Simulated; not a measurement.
**ZrO2 (Fm-3m): comparison of functionals at one structure from a Python script**

Wanted for ZrO2 (Fm-3m): a comparison of functionals at one structure.

The COD entry's cell or inner coordinates are ideal or old and differ from later refinements, so a difference from it is no clean test against experiment.

Computed with the Python package of the program. The levels of theory stand in the script.

## (1) The structure

The structure is cubic, space group Fm-3m (No. 225). The conventional cell has a = 5.070 Å, b = 5.070 Å, c = 5.070 Å, α = 90.00°, β = 90.00°, γ = 90.00°. Around Zr (site symmetry m-3m) lie 8 O at 2.20 Å. O (site symmetry -43m) has 4 Zr at 2.20 Å in its first shell of neighbours.

No structure file is read: the coordinates are typed or built in the script.

## (2) The script

The input, zro2.py:

```python
"""One structure of ZrO2 under several functionals."""

import argparse
import csv
import warnings

import dft as az

parser = argparse.ArgumentParser(description="One structure of ZrO2 under several functionals.")
parser.add_argument("--filling", default="fixed", help="how the bands are filled")
args = parser.parse_args()


def main() -> None:
    warnings.simplefilter("ignore", az.DeckWarning)

    lattice = az.Lattice.of(
        (0.0, 2.535, 2.535),
        (2.535, 0.0, 2.535),
        (2.535, 2.535, 0.0),
    )
    sites = [
        ("Zr", (0.0, 0.0, 0.0)),
        ("O", (0.25, 0.25, 0.25)),
        ("O", (0.75, 0.75, 0.75)),
    ]
    cell = az.Crystal(lattice=lattice)
    for symbol, position in sites:
        cell = cell.atom(symbol, position)

    calculation = (
        cell.calculation()
        .pseudopotentials("paw")
        .kpoints(8, center="gamma")
        .occupations(args.filling)
        .stress()  # GPa
        .band_table()  # levels at the mesh points
    )

    rows = []
    for value in ["revpbe", "lda", "blyp", "r2scan", "pbe"]:
        report = calculation.functional(value).run().report
        rows.append((value, report["free_energy_ev"] / len(report["lattice"]["sites"]), report["n_iterations"], sum(report["stress_gpa"][i][i] for i in range(3)) / 3, report["gap_by_band_count_ev"], report["n_kpoints"]))

    with open("xc.csv", "w", newline="") as handle:
        writer = csv.writer(handle)
        writer.writerow(["functional", "F/atom (eV)", "iterations", "P (GPa)", "gap by band count (eV)", "k-points"])
        writer.writerows([round(v, 5) if isinstance(v, float) else v for v in row] for row in rows)
    print(open("xc.csv").read())


if __name__ == "__main__":
    main()
```

## (3) The input behind the calls

The package turns the script's settings into the engine's input (first run):

```yaml
crystal:
  lattice:
    - [0.0, 2.535, 2.535]
    - [2.535, 0.0, 2.535]
    - [2.535, 2.535, 0.0]
  atoms:
    - { symbol: Zr, position: [0.0, 0.0, 0.0] }
    - { symbol: O, position: [0.25, 0.25, 0.25] }
    - { symbol: O, position: [0.75, 0.75, 0.75] }
kpoints:
  mp_grid:
    grid: [8, 8, 8]
    shift: [0.0, 0.0, 0.0]
hamiltonian:
  xc: revpbe
  pseudopotentials:
    kind: paw
scf:
  occupations:
    method: fixed
output:
  stress: true
  eigenvalues: true
```

## (4) Running it

The run is started by

```sh
> python zro2.py
```

Output:

```text
functional,F/atom (eV),iterations,P (GPa),gap by band count (eV),k-points
revpbe,-1777.01094,6,10.20909,3.42611,29
lda,-1731.17745,6,-6.68622,3.27916,29
blyp,-1780.21094,6,14.08976,3.44921,29
r2scan,-1779.35198,6,3.00477,3.92216,29
pbe,-1774.6006,6,6.76281,3.39274,29
```

It took 7 s on 1 thread of Arm Neoverse V1, shared host; peak memory 0.44 GiB.

## (5) Inputs of later runs

The engine's inputs for some of the other runs:

Run 2, against run 1:

```diff
@@ -15 +15 @@
-  xc: revpbe
+  xc: lda
```

Run 3, against run 1:

```diff
@@ -15 +15 @@
-  xc: revpbe
+  xc: blyp
```

Run 4, against run 1:

```diff
@@ -15 +15 @@
-  xc: revpbe
+  xc: r2scan
```

## (6) What each run gave

One row for each of the 5 runs:

```tsv
run	functional	energy (eV/atom)	pressure (GPa)	gap on the mesh (eV)	SCF cycles	CPU time (s)
1	revpbe	-1777.0109	10.21	3.43	6	0.88
2	lda	-1731.1774	-6.69	3.28	6	0.84
3	blyp	-1780.2109	14.09	3.45	6	0.89
4	r2scan	-1779.3520	3.00	3.92	6	2.5
5	pbe	-1774.6006	6.76	3.39	6	0.88
```

Totals under unlike functionals or potentials can't be compared directly.

## (7) Outcome

| quantity | value |
| --- | --- |
| runs compared | 5 |
| pressure at this cell | -6.7 (lda) to 14.1 GPa (blyp) |
| gap on the mesh | 3.28 (lda) to 3.92 eV (r2scan) |

From lowest to highest: LDA (-6.7 GPa), r2SCAN (3.0 GPa), PBE (6.8 GPa), revPBE (10.2 GPa) and BLYP (14.1 GPa). At a fixed cell a lower pressure usually means a smaller equilibrium volume, so LDA prefers the smallest cell and BLYP the largest. Gaps by band count in the reports: revPBE 3.43 eV, LDA 3.28 eV, BLYP 3.45 eV, r2SCAN 3.92 eV and PBE 3.39 eV (Kohn-Sham values on this mesh, as a rule under measured gaps). Notes:
- No spin polarisation was allowed.
- Of the deposited cell: the entry's cell lengths or inner coordinates differ somewhat from later room-temperature determinations.
- Pressure is positive in compression.
- Gaps and levels are Kohn-Sham values on a finite set of k-points, without spin-orbit coupling.
- Total energies of different functionals can't be compared; pressures, moments and gaps at this one structure can.
